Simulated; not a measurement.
The cell comes from COD entry 7221171, which wasn't checked; take it as a given geometry.

Input and log of a run on NiHg: DFT, PBE, all-electron PAW with datasets made for the crystal, scalar-relativistic.

Command: `dft run input.yaml --threads 1 --pin off --max-ram 3072MiB --backend cpu --events-out ev --progress --plain --runs-dir out` The run took 58 s on 1 thread of Intel(R) Xeon(R) Platinum 8559C (Emerald Rapids) (shared host).

```yaml
crystal:
  lattice:
    - [2.985, 0.0, 0.0]
    - [0.0, 2.985, 0.0]
    - [0.0, 0.0, 3.14]
  atoms:
    - { symbol: Ni, position: [0.5, 0.5, 0.5], spin: 1.5 }
    - { symbol: Hg, position: [0.0, 0.0, 0.0] }
magnetization:
  spin_polarized: true
kpoints:
  mp_grid: { grid: [11, 11, 11] }
  band_path:
    path:
      - [0.0, 0.0, 0.0]
      - [0.0, 0.5, 0.0]
      - [0.5, 0.5, 0.0]
      - [0.0, 0.0, 0.0]
      - [0.0, 0.0, 0.5]
      - [0.0, 0.5, 0.5]
      - [0.5, 0.5, 0.5]
      - [0.0, 0.0, 0.5]
      - [0.0, 0.5, 0.0]
    npoints: 8
scf:
  occupations: { method: fermi_dirac, width: 0.05 }
hamiltonian:
  xc: pbe
  pseudopotentials: { kind: all_electron, datasets: crystal }
output:
  forces: true
  stress: true
  eigenvalues: true
  efg: { contact_densities: true }
```

Output:

```
hamiltonian.pseudopotentials.datasets: crystal makes datasets for this crystal and solves the spheres of its atoms anew in each pass: cutoff 300.0 eV, the density's 1200.0 eV; for an error of 0.50 meV an atom under PBE, 1.0 meV for the cell; an energy difference from a run of another recipe may be off by several times the error for the cell, under r2SCAN by more, where some 0.1 meV an atom stays at smaller errors; Ni in spheres of 1.281 Å, 18 of its electrons in bands; Hg in spheres of 1.344 Å, 20 of its electrons in bands
Hg: output.efg is read without spin–orbit coupling, which moves field gradients at and beside such atoms by some per cent and up to a factor of two; PAW files take it under magnetization.noncollinear and magnetization.spin_orbit
Engine: dft
Pseudopotentials: kind: all_electron
Pseudopotential: Ni, paw, valence charge 18, recommended cutoff 300 eV (normal), Koelling and Harmon's equation, gaussian nucleus
Pseudopotential: Hg, paw, valence charge 20, recommended cutoff 300 eV (normal), Koelling and Harmon's equation, gaussian nucleus
Functional definition: PBE
  parameter kappa = 0.804
  parameter beta = 0.06672455060314922
  exchange = pbe_x(kappa = kappa, mu = beta*pi^2/3)
  correlation = pbe_c(beta = beta)
a search for the magnetic state begins, with frozen cores and fixed partial waves. It gives no result and prints no iterations
the search for the magnetic state of this step took 12 SCF iterations with frozen cores. It stayed in its first state, in which the spheres begin
Crystal: 2 atoms, lattice volume = 27.978 Å³
Basis set: ecut = 300 eV, 321 PW (Γ), exchange–correlation on 36×36×36 points (8 copies of the dense FFT grid, shifted against one another)
Bands: 24, of which v1, the nominal top of the filled ones, is band 19 counted from 1 (18 counted from 0)
Symmetry: 16 space group operations
Space group: P4/mmm (ITA 123), of the structure as read, at distance tolerance 3.0e-5 Å
Magnetic group: BNS 123.339 (UNI 999), of the structure as read, at distance tolerance 3.0e-5 Å
k-points: 126 of 1331
Non-local potential: Ni, projectors of the file, l = 0: 3, l = 1: 3, l = 2: 2
Non-local potential: Hg, projectors of the file, l = 0: 3, l = 1: 2, l = 2: 2
PAW form: soft (Blöchl's): semilocal exchange-correlation on the pseudo side does not see the compensation charge
PAW one-centre angular grid: Ni, 590 points (default); XC on its mesh's 1909 points in the sphere
PAW one-centre angular grid: Hg, 590 points (default); XC on its mesh's 1805 points in the sphere
Initial density: read from a saved state, or passed on in memory by an earlier SCF of this step, an earlier step, the calling program or the single point that the run made first
Starting moments: Σ|m| = 1.5 μB on 1 of 2 sites; this step starts from the density that it was given
Initial wavefunctions: pseudopotential atomic-orbital guess
Functional: x = pbe(κ = 0.804, μ = 0.2195149727645171), c = pbe(β = 0.06672455060314922)
iter 1 solved again at ethr=1.83e-5 eV; its pass at ethr=1.00e-1 eV (dr2=6.97e-3 eV) is discarded
SCF iter   1: F=—  HF=-575212.122751 eV  |F-HF|=—  |Δ(HF+E_count)|=         —  Δρ=4.97e-3 (↑4.97e-3 ↓4.97e-3)  dr2=6.76e-3  dr2_m=2.02e-12  M=0.000 μB ∫|m|=0.000 μB  β_m=0.30  ethr=1.83e-5  ⟨swp⟩=4.7  Hψ=37948  notcnv=0
preconditioner: auto → none  [metal: Δε(μ)=0.067 eV  Ē_g=12.587 eV  σ=0.050 eV  W_gap=0.32  n_scr=6 (ndim 8)  ℏωp=32.9 eV  f_vac=0.000  D(μ)=1.25/eV (n_scr^D=6)]
SCF iter   2: F=—  HF=-575212.127631 eV  |F-HF|=—  |Δ(HF+E_count)|=   4.88e-3  Δρ=8.96e-3 (↑8.96e-3 ↓8.96e-3)  dr2=6.88e-2  dr2_m=1.15e-12  M=0.000 μB ∫|m|=0.000 μB  β_m=0.48  ethr=1.78e-5  ⟨swp⟩=3.1  Hψ=14656  notcnv=0
SCF iter   3: F=—  HF=-575212.173388 eV  |F-HF|=—  |Δ(HF+E_count)|=   4.58e-2  Δρ=1.31e-2 (↑1.31e-2 ↓1.31e-2)  dr2=2.24e-1  dr2_m=1.03e-12  M=0.000 μB ∫|m|=0.000 μB  β_m=0.39  ethr=1.78e-5  ⟨swp⟩=3.2  Hψ=17626  notcnv=0
SCF iter   4: F=—  HF=-575212.133442 eV  |F-HF|=—  |Δ(HF+E_count)|=   3.99e-2  Δρ=1.61e-3 (↑1.61e-3 ↓1.61e-3)  dr2=3.15e-3  dr2_m=2.92e-13  M=0.000 μB ∫|m|=0.000 μB  β_m=0.53  ethr=1.78e-5  ⟨swp⟩=3.4  Hψ=16280  notcnv=0
iter 5 solved again at ethr=5.74e-7 eV; its pass at ethr=8.30e-6 eV (dr2=2.18e-4 eV) is discarded
SCF iter   5: F=—  HF=-575212.134273 eV  |F-HF|=—  |Δ(HF+E_count)|=   8.31e-4  Δρ=4.27e-4 (↑4.27e-4 ↓4.27e-4)  dr2=2.19e-4  dr2_m=1.42e-13  M=0.000 μB ∫|m|=0.000 μB  β_m=0.53  ethr=5.74e-7  ⟨swp⟩=2.0  Hψ=23562  notcnv=0
SCF iter   6: F=—  HF=-575212.134237 eV  |F-HF|=—  |Δ(HF+E_count)|=   3.64e-5  Δρ=2.14e-4 (↑2.14e-4 ↓2.14e-4)  dr2=6.11e-5  dr2_m=8.00e-14  M=0.000 μB ∫|m|=0.000 μB  β_m=0.73  ethr=5.74e-7  ⟨swp⟩=3.0  Hψ=11932  notcnv=0
SCF iter   7: F=—  HF=-575212.134227 eV  |F-HF|=—  |Δ(HF+E_count)|=   9.51e-6  Δρ=1.07e-4 (↑1.07e-4 ↓1.07e-4)  dr2=1.38e-5  dr2_m=3.51e-14  M=0.000 μB ∫|m|=0.000 μB  β_m=0.67  ethr=1.61e-7  ⟨swp⟩=2.0  Hψ=10894  notcnv=0
SCF iter   8: F=—  HF=-575212.134224 eV  |F-HF|=—  |Δ(HF+E_count)|=   2.81e-6  Δρ=3.28e-5 (↑3.28e-5 ↓3.27e-5)  dr2=1.33e-6  dr2_m=1.54e-14  M=0.000 μB ∫|m|=0.000 μB  β_m=0.79  ethr=3.64e-8  ⟨swp⟩=2.1  Hψ=10916  notcnv=0
SCF iter   9: F=-575212.134224 eV  HF=-575212.134224 eV  |F-HF|=1.11e-8  |Δ(HF+E_count)|=   2.69e-7  Δρ=2.67e-6 (↑2.67e-6 ↓2.67e-6)  dr2=7.57e-9  dr2_m=5.68e-15  M=0.000 μB ∫|m|=0.000 μB  ethr=3.49e-9  ⟨swp⟩=3.0  Hψ=11860  notcnv=0
WARN: the starting moments were not kept: the SCF closed with an absolute magnetisation of 1.0e-7 μB, where they sum to 1.5 μB in size (1 site). That is at most 0.1 of that sum. Measured as dr2_m measures the in/out step, that magnetisation stands 1.2e-14 eV from none, at or under the dr2_threshold of 6.2e-8 eV: it is no larger than a step whose dr2_m would equal this threshold. The system may hold no moment; this SCF shows only that its start led to no more than that. This SCF took its magnetisation from a saved state (the deck's checkpoint.read, a session's seed or a resume), or from the single point or search that the run made first, and not from the starting moments. Where the run's atoms have moved since that state, how it is taken is a key of its own (checkpoint.density_extrapolation: follow_atoms, where typed, takes the whole of its magnetisation to them with its atoms, but for some exceptions; the density_extrapolation keyword of a session's seed is the same key). To be rid of a resumed run's state, run its deck in a fresh run directory. To be rid of the state of a single point that the run made first, give starting moments in the input or, where a deck that gives them still makes one, type scf.lower_state_search: off. To try another start, run it without that state. A second SCF, from the converged charge density, with the starting moments and any scf.initial_density.shell_occupations laid on it anew, would have followed, and was not run: the deck does not ask for one (magnetization.retry_lost_moments is false, the default). To let it run, set magnetization.retry_lost_moments: true and run the deck again, where that key's refused combinations let it; where memory then withholds it, that run's warning says so.
SCF 1 converged in 9 iterations: F = -575212.134222 eV  dr2 = 7.57e-9
  Residual-converged pass: ⟨swp⟩=3.3  Hψ=13444  notcnv=0  max |occ|·‖R‖ = 5.2e-6 eV (tolerance 5.3e-6 eV)  dr2=7.54e-9  dr2_m=5.69e-15  dr2_onsite=1.29e-8  max |Δocc| = 8.8e-10
  greatest PAW one-centre occupation: 1.001 electrons in one spin orbital (limit 2), on the Hg atom at site 1 (counted from 0), in its partial waves of l = 0
NSCF: frozen V_eff on 65 k-points
SCF converged after 9 iterations
Magnetization: 0.0000 μB (19.0000 up, 19.0000 down)
Absolute magnetization: 0.0000 μB (∫|ρ↑−ρ↓|)
Spin contamination: -0.0145 ħ² per cell (⟨S²⟩ above its minimum at these occupations)
Per-site moments (μB) at R_I (Å): [(9.548935097212056e-8, 1.085119061187815), (-2.0207449072089114e-9, 1.085119061187815)]
Free energy (F): -575212.134222 eV
Harris-Foulkes:  -575212.134222 eV  (|F-HF|=1.11e-8)
Internal energy: -575212.123622 eV  (E = F + TS)
E sigma→0 (E₀):  -575212.128922 eV
Entropy (-TS):   -0.010600 eV (-5.300 meV/atom)
Past the cutoff: the bands carry plane waves up to 1.75 times it, of which those up to 1.5 times it add -0.000334 eV an atom, each by itself; the spheres take 0.000274 eV an atom off the energy for waves past 1.75 times it
By the cutoff:   a pressure is off by up to 0.008 GPa (1.2 times the spheres' own share and the shells' term, over an atom's volume, and 0.004 GPa: a bound that held against runs at twice the plane waves)
Past the cutoffs: a stress includes 0.0002 GPa for waves and charges beyond them, in addition to the slope of what the spheres take
In the spheres:  the bands' charges fall short by 3.3e-6 e at most (sound up to 1e-3)
Fermi energy:    23.433118 eV
--- Per-component energies (eV) ---
  The terms above E_closure are by the made datasets' own strengths, without shells solved beside the bands.
--- Forces (eV/Å), atoms counted from 1 ---
  atom   1  Ni    -0.00000000     0.00000000     0.00000000
  atom   2  Hg    -0.00000000     0.00000000     0.00000000
  max |Σ_I F_I| component: 1.98e-28 eV/Å
--- Stress (GPa, compression-positive) ---
       18.439956      -0.000000      -0.000000
       -0.000000      18.439956      -0.000000
       -0.000000      -0.000000      17.703218
  P = ⅓ Tr σ = 18.1944 GPa (181.944 kbar)
--- PAW observables at the nuclei: V_zz in 10²¹ V/m², potentials from the cell's mean, atoms counted from 1 ---
  atom   1  Ni V_zz =    -0.062619   η = 0.0000   by run symmetry: allowed
            electrostatic potential = -3581.540651 V   contact ρ = 130463.053194 e/Å³   contact ρ_s (e/Å³): all electrons +0.000000, valence +0.000001
  atom   2  Hg V_zz =    -1.104950   η = 0.0000   by run symmetry: allowed
            electrostatic potential = -16800.581702 V   contact ρ = 14120628.471895 e/Å³   contact ρ_s (e/Å³): all electrons -0.000001, valence -0.000001
--- Band table (eV; the first three rows and the last of 252) ---
  k-point 0 ↑: bands = ["-92.1207", "-79.2522", "-40.5475", "-40.5434", "-40.5434", "-39.6768", "-39.6768", "-39.6732", "12.4646", "14.3587", "14.4887", "16.3890", "16.3890", "16.5609", "21.7429", "21.9006", "22.6855", "22.6855", "22.6903", "28.6449", "30.3017"]
  k-point 1 ↑: bands = ["-92.1207", "-79.2521", "-40.5492", "-40.5429", "-40.5429", "-39.6772", "-39.6772", "-39.6743", "12.6055", "14.3842", "14.5692", "16.3560", "16.3560", "16.5742", "21.7020", "21.8971", "22.6019", "22.6019", "22.6695", "27.6872", "30.6001"]
  k-point 2 ↑: bands = ["-92.1206", "-79.2521", "-40.5536", "-40.5415", "-40.5415", "-39.6781", "-39.6781", "-39.6774", "12.9972", "14.4541", "14.8224", "16.2684", "16.2684", "16.6102", "21.5905", "21.8493", "22.3981", "22.3981", "22.6134", "25.8173", "31.4362"]
  k-point 125 ↓: bands = ["-92.1173", "-79.2502", "-40.5842", "-40.5838", "-40.5599", "-39.6943", "-39.6939", "-39.6845", "14.6419", "14.8030", "14.8269", "17.1845", "17.3798", "20.3411", "20.5813", "20.6342", "22.7385", "22.8425", "26.0892", "28.0446", "28.4853"]
```
